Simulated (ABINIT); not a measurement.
# AlIr (Pm-3m) in ABINIT: reference runs

Reference runs on AlIr: the cell as given and a disturbed copy.

Program: ABINIT 10.8.3 (patched build). These are calculated values, not measurements. Logs are shortened: lines on timing, memory, paths and dates and some standing lists are left out, and cuts for length are marked. The log counts tension as positive stress, the text compression.

## 1. The structure

It takes space group Pm-3m (No. 221, cubic). Conventional cell: a = 2.995 Å, b = 2.995 Å, c = 2.995 Å, α = 90.00°, β = 90.00°, γ = 90.00°. Around Ir (site symmetry m-3m) lie 8 Al at 2.59 Å. Al (site symmetry m-3m) has 8 Ir at 2.59 Å as nearest neighbours.

The cell comes from a database or a generator and needn't be the stable form of this composition.

## 2. Single point, PBE

File run.abi:

```
pp_dirpath "./"
pseudos "Ir.GGA_PBE-JTH.xml, Al.GGA_PBE-JTH.xml"

acell 3*1.0
rprim
     5.6588885317     0.0000000000     0.0000000000
     0.0000000000     5.6588885317     0.0000000000
     0.0000000000     0.0000000000     5.6588885317
ntypat 2
znucl 77 13
natom 2
typat 1 2
xcart
     2.8294442658     2.8294442658     2.8294442658
     0.0000000000     0.0000000000     0.0000000000

ecut 16.0
pawecutdg 32.0

kptopt 1
ngkpt 9 9 9
nshiftk 1
shiftk 0.0 0.0 0.0

ixc 11

nband 13
occopt 3
tsmear 0.00183747

nstep 100
tolvrs 1.0e-9

iomode 3
prtwf 0
prteig 0
prtebands 0
prtden 1
prtvha 1
prtvclmb 1
prtpot 1
```

Potentials or basis: JTH PAW PBE v2.0.

Launch:

```bash
abinit run.abi > log 2>&1
```

run.abo:

```text
.Version 10.8.3 of ABINIT
 Symmetries : space group Pm -3 m (#221); Bravais cP (primitive cubic)
================================================================================
 Values of the parameters that define the memory need of the present run
     intxc =       0    ionmov =       0      iscf =      17    lmnmax =      18
     lnmax =       6     mgfft =      24  mpssoang =       3    mqgrid =    3001
     natom =       2  nloc_mem =       2    nspden =       1   nspinor =       1
    nsppol =       1      nsym =      48    n1xccc =       1    ntypat =       2
    occopt =       3   xclevel =       2
       mpw =         565          nfft =       13824          nkpt =          35
 PAW method is used; the additional fine FFT grid is defined by:
   mgfftf=        30    nfftf =     27000
================================================================================
================================================================================

--------------------------------------------------------------------------------
------------- Echo of variables that govern the present computation ------------
--------------------------------------------------------------------------------
 -outvars: echo values of preprocessed input variables --------
            acell      1.0000000000E+00  1.0000000000E+00  1.0000000000E+00 Bohr
              amu      1.92220000E+02  2.69815390E+01
             ecut      1.60000000E+01 Hartree
              ixc          11
         kptrlatt        9    0    0      0    9    0      0    0    9
          kptrlen      5.09299968E+01
            natom           2
            nband          13
            ngfft          24      24      24
          ngfftdg          30      30      30
             nkpt          35
            nstep         100
             nsym          48
           ntypat           2
           occopt           3
        pawecutdg      3.20000000E+01 Hartree
         pawxcdev           0
        prtebands           0
           prteig           0
           prtpot           1
         prtvclmb           1
           prtvha           1
            prtwf           0
            rprim      5.6588885317E+00  0.0000000000E+00  0.0000000000E+00
                       0.0000000000E+00  5.6588885317E+00  0.0000000000E+00
                       0.0000000000E+00  0.0000000000E+00  5.6588885317E+00
          spgroup         221
           tolvrs      1.00000000E-09
           tsmear      1.83747000E-03 Hartree
            typat      1  2
           useylm           1
           xangst      1.4972774240E+00  1.4972774240E+00  1.4972774240E+00
                      -2.6458851809E-11 -2.6458851809E-11 -2.6458851809E-11
            xcart      2.8294442658E+00  2.8294442658E+00  2.8294442658E+00
                      -4.9999983526E-11 -4.9999983526E-11 -4.9999983526E-11
             xred      4.9999999999E-01  4.9999999999E-01  4.9999999999E-01
                      -8.8356544303E-12 -8.8356544303E-12 -8.8356544303E-12
            znucl       77.00000   13.00000

================================================================================

 chkinp: Checking input parameters for consistency.

================================================================================
== DATASET  1 ==================================================================

--- !DatasetInfo
iteration_state: {dtset: 1, }
dimensions: {natom: 2, nkpt: 35, mband: 13, nsppol: 1, nspinor: 1, nspden: 1, mpw: 565, }
cutoff_energies: {ecut:  16.0, pawecutdg:  32.0, }
electrons: {nelect:   1.80000000E+01, charge:   0.00000000E+00, occopt:   3.00000000E+00, tsmear:   1.83747000E-03, }
meta: {optdriver: 0, ionmov: 0, optcell: 0, iscf: 17, paral_kgb: 0, }
...

 Exchange-correlation functional for the present dataset will be:
  GGA: Perdew-Burke-Ernzerhof functional - ixc=11
  J.P.Perdew, K.Burke, M.Ernzerhof, PRL 77, 3865 (1996)

 Real(R)+Recip(G) space primitive vectors, cartesian coordinates (Bohr,Bohr^-1):
 R(1)=  5.6588885  0.0000000  0.0000000  G(1)=  0.1767131  0.0000000  0.0000000
 R(2)=  0.0000000  5.6588885  0.0000000  G(2)=  0.0000000  0.1767131  0.0000000
 R(3)=  0.0000000  0.0000000  5.6588885  G(3)=  0.0000000  0.0000000  0.1767131
 Unit cell volume ucvol=  1.8121470E+02 bohr^3
 Angles (23,13,12)=  9.00000000E+01  9.00000000E+01  9.00000000E+01 degrees

 Coarse grid specifications (used for wave-functions):

 getcut: wavevector=  0.0000  0.0000  0.0000  ngfft=  24  24  24
         ecut(hartree)=     16.000   => boxcut(ratio)=   2.35535

 getcut : COMMENT -
  Note that boxcut > 2.2 ; recall that boxcut=Gcut(box)/Gcut(sphere) = 2
  is sufficient for exact treatment of convolution.
  Such a large boxcut is a waste : you could raise ecut
  e.g. ecut=   22.190647 Hartrees makes boxcut=2

 Fine grid specifications (used for densities):

 getcut: wavevector=  0.0000  0.0000  0.0000  ngfft=  30  30  30
         ecut(hartree)=     32.000   => boxcut(ratio)=   2.08185

--- Pseudopotential description ------------------------------------------------
- pspini: atom type   1  psp file is ./Ir.GGA_PBE-JTH.xml
 Pseudopotential format is: paw10
 basis_size (lnmax)=  6 (lmn_size= 18), orbitals=   0   0   1   1   2   2
 Spheres core radius: rc_sph= 2.51065676
 Shapefunction is SIN type: shapef(r)=[sin(pi*r/rshp)/(pi*r/rshp)]**2
 Radius for shape functions =  2.20407242
 Compensation charge density is not taken into account in XC energy/potential

- pspini: atom type   2  psp file is ./Al.GGA_PBE-JTH.xml
 Pseudopotential format is: paw10
 basis_size (lnmax)=  4 (lmn_size=  8), orbitals=   0   0   1   1
 Spheres core radius: rc_sph= 1.90363307
 Shapefunction is SIN type: shapef(r)=[sin(pi*r/rshp)/(pi*r/rshp)]**2
 Radius for shape functions =  1.60786206
 Compensation charge density is not taken into account in XC energy/potential

   5.65293540E+02                                ecore*ucvol(ha*bohr**3)
--------------------------------------------------------------------------------

[... 7 lines left out ...]

     iter   Etot(hartree)      deltaE(h)  residm     nres2
 ETOT  1  -78.355634010907    -7.836E+01 1.312E+01 4.741E+00
 ETOT  2  -79.222363629216    -8.667E-01 1.970E-01 6.118E-01
 ETOT  3  -79.220932081021     1.432E-03 7.405E-02 1.184E-01
 ETOT  4  -79.220706538593     2.255E-04 1.730E-02 3.470E-02
 ETOT  5  -79.220551397695     1.551E-04 1.401E-02 9.730E-04
 ETOT  6  -79.220559922374    -8.525E-06 6.390E-03 2.272E-04
 ETOT  7  -79.220558526036     1.396E-06 3.185E-03 5.265E-06
 ETOT  8  -79.220558590407    -6.437E-08 4.780E-03 5.074E-07
 ETOT  9  -79.220558589859     5.473E-10 2.081E-03 1.574E-08
 ETOT 10  -79.220558589914    -5.485E-11 2.102E-03 2.236E-10

 At SCF step   10       nres2   =  2.24E-10 < tolvrs=  1.00E-09 =>converged.

 Cartesian components of stress tensor (hartree/bohr^3)
  sigma(1 1)= -1.61237427E-04  sigma(3 2)=  0.00000000E+00
  sigma(2 2)= -1.61237427E-04  sigma(3 1)=  0.00000000E+00
  sigma(3 3)= -1.61237427E-04  sigma(2 1)=  0.00000000E+00

--- !ResultsGS
iteration_state: {dtset: 1, }
comment   : Summary of ground state results
lattice_vectors:
- [  5.6588885,   0.0000000,   0.0000000, ]
- [  0.0000000,   5.6588885,   0.0000000, ]
- [  0.0000000,   0.0000000,   5.6588885, ]
lattice_lengths: [   5.65889,    5.65889,    5.65889, ]
lattice_angles: [ 90.000,  90.000,  90.000, ] # degrees, (23, 13, 12)
lattice_volume:   1.8121470E+02
convergence: {deltae: -5.485E-11, res2:  2.236E-10, residm:  2.102E-03, diffor: null, }
etotal    :  -7.92205586E+01
entropy   :   0.00000000E+00
fermie    :   5.10311628E-01
cartesian_stress_tensor: # hartree/bohr^3
- [ -1.61237427E-04,   0.00000000E+00,   0.00000000E+00, ]
- [  0.00000000E+00,  -1.61237427E-04,   0.00000000E+00, ]
- [  0.00000000E+00,   0.00000000E+00,  -1.61237427E-04, ]
pressure_GPa:   4.7438E+00
xred      :
- [  5.0000E-01,   5.0000E-01,   5.0000E-01, Ir]
- [ -8.8357E-12,  -8.8357E-12,  -8.8357E-12, Al]
cartesian_forces: # hartree/bohr
- [ -0.00000000E+00,  -0.00000000E+00,  -0.00000000E+00, ]
- [ -0.00000000E+00,  -0.00000000E+00,  -0.00000000E+00, ]
force_length_stats: {min:   0.00000000E+00, max:   0.00000000E+00, mean:   0.00000000E+00, }
...

 Integrated electronic density in atomic spheres:
 ------------------------------------------------
 Atom  Sphere_radius  Integrated_density
    1        2.51066         13.67441464
    2        1.90363          0.81694824

================================================================================

 ----iterations are completed or convergence reached----

 Mean square residual over all n,k,spin=   14.302E-06; max=  21.015E-04
 reduced coordinates (array xred) for    2 atoms
       0.499999999991      0.499999999991      0.499999999991
      -0.000000000009     -0.000000000009     -0.000000000009
 rms dE/dt=  0.0000E+00; max dE/dt=  0.0000E+00; dE/dt below (all hartree)
    1       0.000000000000      0.000000000000      0.000000000000
    2       0.000000000000      0.000000000000      0.000000000000

 cartesian coordinates (angstrom) at end:
    1      1.49727742396576     1.49727742396576     1.49727742396576
    2     -0.00000000002646    -0.00000000002646    -0.00000000002646

 cartesian forces (hartree/bohr) at end:
    1     -0.00000000000000    -0.00000000000000    -0.00000000000000
    2     -0.00000000000000    -0.00000000000000    -0.00000000000000
 frms,max,avg= 0.0000000E+00 0.0000000E+00   0.000E+00  0.000E+00  0.000E+00 h/b

 cartesian forces (eV/Angstrom) at end:
    1     -0.00000000000000    -0.00000000000000    -0.00000000000000
    2     -0.00000000000000    -0.00000000000000    -0.00000000000000
 frms,max,avg= 0.0000000E+00 0.0000000E+00   0.000E+00  0.000E+00  0.000E+00 e/A
 length scales=  1.000000000000  1.000000000000  1.000000000000 bohr
              =  0.529177210544  0.529177210544  0.529177210544 angstroms
 Fermi (or HOMO) energy (hartree) =   0.51031   Average Vxc (hartree)=  -0.44257
 Eigenvalues (hartree) for nkpt=  35  k points:
 kpt#   1, nband= 13, wtk=  0.00137, kpt=  0.0000  0.0000  0.0000 (reduced coord)
  -1.31126   -1.31126   -1.31126    0.06042    0.29751    0.29751    0.44595    0.44595
   0.44595    0.66729    0.66729    0.66729    0.73611
      occupation numbers for kpt#   1
   2.00000    2.00000    2.00000    2.00000    2.00000    2.00000    2.00000    2.00000
   2.00000    0.00000    0.00000    0.00000    0.00000
 prteigrs : prtvol=0 or 1, do not print more k-points.

--- !EnergyTerms
iteration_state     : {dtset: 1, }
comment             : Components of total free energy in Hartree
kinetic             :  1.06653429822275E+01
hartree             :  1.44419534445125E+01
xc                  : -4.74103357705743E+00
Ewald energy        : -6.50394369298413E+01
psp_core            :  3.11946849771235E+00
local_psp           : -4.57456081805654E+01
PAW spherical_terms :  8.07891380349443E+00
internal            : -7.92203999595174E+01
'-kT*entropy'       : -1.40507821869300E-04
total_energy        : -7.92205404673392E+01
total_energy_eV     : -2.15570072527214E+03
...

--- !EnergyTermsDC
iteration_state     : {dtset: 1, }
comment             : '"Double-counting" decomposition of free energy'
band_energy         : -3.83163343763837E+00
Ewald energy        : -6.50394369298413E+01
psp_core            :  3.11946849771235E+00
xc_dc               : -1.35800862830835E+01
PAW spherical_terms :  1.11270070758496E-01
internal            : -7.92204180820923E+01
'-kT*entropy'       : -1.40507821869300E-04
total_energy_dc     : -7.92205585899142E+01
total_energy_dc_eV  : -2.15570121841252E+03
...

--- !EnergyTermsWithPAWCore
iteration_state     : {dtset: 1, }
comment             : 'Components of total free energy, including PAW core contributions'
Total energy        : -1.80707794488493E+04
Total energy DC     : -1.80707794669719E+04
Total energy (eV)   : -4.91730959348574E+05
Total energy DC (eV): -4.91730959841714E+05
...

 Cartesian components of stress tensor (hartree/bohr^3)
  sigma(1 1)= -1.61237427E-04  sigma(3 2)=  0.00000000E+00
  sigma(2 2)= -1.61237427E-04  sigma(3 1)=  0.00000000E+00
  sigma(3 3)= -1.61237427E-04  sigma(2 1)=  0.00000000E+00

-Cartesian components of stress tensor (GPa)         [Pressure=  4.7438E+00 GPa]
- sigma(1 1)= -4.74376888E+00  sigma(3 2)=  0.00000000E+00
- sigma(2 2)= -4.74376888E+00  sigma(3 1)=  0.00000000E+00
- sigma(3 3)= -4.74376888E+00  sigma(2 1)=  0.00000000E+00

== END DATASET(S) ==============================================================
================================================================================

 -outvars: echo values of variables after computation  --------
            acell      1.0000000000E+00  1.0000000000E+00  1.0000000000E+00 Bohr
           etotal     -7.9220558590E+01
            fcart     -0.0000000000E+00 -0.0000000000E+00 -0.0000000000E+00
                      -0.0000000000E+00 -0.0000000000E+00 -0.0000000000E+00
            rprim      5.6588885317E+00  0.0000000000E+00  0.0000000000E+00
                       0.0000000000E+00  5.6588885317E+00  0.0000000000E+00
                       0.0000000000E+00  0.0000000000E+00  5.6588885317E+00
           strten     -1.6123742713E-04 -1.6123742713E-04 -1.6123742713E-04
                       0.0000000000E+00  0.0000000000E+00  0.0000000000E+00
           xangst      1.4972774240E+00  1.4972774240E+00  1.4972774240E+00
                      -2.6458851809E-11 -2.6458851809E-11 -2.6458851809E-11
             xred      4.9999999999E-01  4.9999999999E-01  4.9999999999E-01
                      -8.8356544303E-12 -8.8356544303E-12 -8.8356544303E-12
 Calculation completed.
```

It took 8.2 s on 1 thread of Arm Neoverse V2, shared host; peak memory 0.1 GiB.

Results:

```yaml
Free_energy: -2155.7012 eV
Pressure: 4.7 GPa
Band_gap_on_the_k_mesh: none (metal or under the smearing width)
Valence_electrons_inside_the_program's_atomic_spheres: Ir 13.67; Al 0.82
```

Levels at points of the mesh, in eV from the Fermi level:
```tsv
k point	band 6	band 7	band 8	band 9	band 10	band 11	band 12	band 13
(0.00, 0.00, 0.00)	-5.79	-1.75	-1.75	-1.75	4.27	4.27	4.27	6.14
```

Spin-orbit coupling is left out, which matters for the levels of Ir.

## 3. Single point, PBE (atoms moved at random, drawn with an rms of 0.05 Å)

File run.abi:

```
# Pseudopotentials
pp_dirpath "./"
pseudos "Ir.GGA_PBE-JTH.xml, Al.GGA_PBE-JTH.xml"

# Structure
acell 5.6588885317 5.6588885317 5.6588885317
rprim
     1.0000000000     0.0000000000     0.0000000000
     0.0000000000     1.0000000000     0.0000000000
     0.0000000000     0.0000000000     1.0000000000
ntypat 2
znucl 77 13
natom 2
typat 1 2
xred
     0.5131490000     0.5035390000     0.4860590000
     0.0136630000    -0.0003960000     0.0004510000
chkprim 0
chksymtnons 0
tolsym 1.0e-6

# Plane-wave basis
ecut 16.0
pawecutdg 32.0

# k points
kptopt 1
ngkpt 9 9 9
nshiftk 1
shiftk 0.0 0.0 0.0

# Exchange and correlation
ixc 11

# Bands and occupations
nband 13
occopt 3
tsmear 0.05 eV

# SCF cycle
nstep 100
tolvrs 1.0e-9

# Output
iomode 3
prtwf 0
prtden 0
prteig 0
prtebands 0
enunit 1
```

Potentials or basis: JTH PAW PBE v2.0.

Launch:

```bash
abinit run.abi > log 2>&1
```

Run time: 60 s. Hardware: 1 thread of Arm Neoverse V2, shared host; peak memory 0.18 GiB.

Results (log left out):

| Quantity | Value |
| --- | --- |
| Free energy | -2155.6932 eV |
| Pressure | 4.8 GPa |
| Largest force | 0.340 eV/Å |
| Band gap on the k mesh | none (metal or under the smearing width) |
| Valence electrons inside the program's atomic spheres | Ir 13.68; Al 0.81 |

Forces in eV/Å, atoms in the order of the input:
```
Ir   0.011 -0.090  0.328
Al  -0.011  0.090 -0.328
```

Stress tensor (GPa, compression positive):
```
 4.85 -0.01  0.01
-0.01  4.93 -0.10
 0.01 -0.10  4.74
```

Levels at points of the mesh, in eV from the Fermi level:
```
           k point  band 5  band 6  band 7  band 8  band 9  band 10  band 11  band 12  band 13
(0.00, 0.00, 0.00)   -5.79   -5.79   -1.76   -1.75   -1.75     4.27     4.28     4.28     6.14
```

The run has no spin-orbit coupling, so splittings on Ir are missing.
